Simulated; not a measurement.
Here is a calculation.

File input.yaml:

```yaml
crystal:
  lattice:
    - [3.3211509288, 0.0, 0.0]
    - [-1.6605754644, 2.8762010742, 0.0]
    - [0.0, 0.0, 36.0444960177]
  atoms:
    - { symbol: Mo, position: [0.3333333333, 0.6666666667, 0.09443561] }
    - { symbol: Mo, position: [0.3333333333, 0.6666666667, 0.71745769] }
    - { symbol: Mo, position: [0.6666666667, 0.3333333333, 0.28254231] }
    - { symbol: Mo, position: [0.6666666667, 0.3333333333, 0.90556439] }
    - { symbol: Se, position: [0.6666666667, 0.3333333333, 0.04853547] }
    - { symbol: Se, position: [0.6666666667, 0.3333333333, 0.67161691] }
    - { symbol: Se, position: [0.3333333333, 0.6666666667, 0.2366364] }
    - { symbol: Se, position: [0.3333333333, 0.6666666667, 0.85966561] }
    - { symbol: Se, position: [0.6666666667, 0.3333333333, 0.14033439] }
    - { symbol: Se, position: [0.6666666667, 0.3333333333, 0.7633636] }
    - { symbol: Se, position: [0.3333333333, 0.6666666667, 0.32838309] }
    - { symbol: Se, position: [0.3333333333, 0.6666666667, 0.95146453] }
hamiltonian:
  xc: rpbe
  pseudopotentials: { kind: paw }
kpoints:
  mp_grid: { grid: [7, 7, 1] }
scf:
  occupations: { method: fermi_dirac, width: 0.05 }
output:
  forces: true
  stress: true
  eigenvalues: true
relax:
  f_tol: 0.01
  max_steps: 40
  cell: { stress_tol: 0.05 }
```

Potentials or basis: built-in PAW.

Command:

```console
$ dft run input.yaml --threads 4 --pin off --max-ram 11264MiB --backend cpu --events-out ev --progress --plain --runs-dir out
```

Question: Estimate the relaxed cell.

Answer: a = 3.350 Å, b = 3.350 Å, c = 40.565 Å, α = 90.00°, β = 90.00°, γ = 120.00°.

Question: Estimate the relaxed volume.

Answer: 32.86 Å³/atom.

Question: What does it give for the band gap on the k mesh?

Answer: 1.70 eV, indirect (least direct gap 1.75 eV).

Question: What does it give for the space group after relaxing (to 0.05 Å)?

Answer: P-3m1 (No. 164).

Step by step:
```tsv
step	energy change (eV)	largest force (eV/Å)	volume (Å³)
1	0.0000	0.4412	344.31
2	-0.1345	0.1761	374.15
3	-0.2245	0.1547	373.75
4	-0.2660	0.0463	390.33
5	-0.2704	0.0086	403.52
6	-0.2748	0.0059	396.05
7	-0.2775	0.0097	393.96
8	-0.2827	0.0047	391.73
9	-0.2867	0.0070	390.27
10	-0.2944	0.0075	390.27
11	-0.2970	0.0230	391.38
12	-0.2980	0.0374	393.71
13	-0.2987	0.0059	394.28
14	-0.2991	0.0059	394.28
```

Caveat: odd divisions of the mesh miss points on the zone boundary, where band edges often lie, so the gap on the mesh can be too wide; the plane-wave basis is chosen anew once the cell has moved, so the energies of steps on either side of that aren't comparable; the PAW data sets come from PBE, with cores solved anew for the run's functional, which leaves a small shift of forces and pressure; without dispersion, layers of such crystals drift apart on relaxing, which shifts levels and gaps; volumes and pressures include the vacuum. Expect the measured gap to be larger: semilocal functionals such as RPBE lack the derivative discontinuity.

Timing: a run of the RPBE cell relaxation behind this (12 atoms in its input) took 2.4 min on 4 threads of Arm Neoverse V1, with a peak memory of 1.3 GiB. The host was shared with other jobs. The program was a development build.
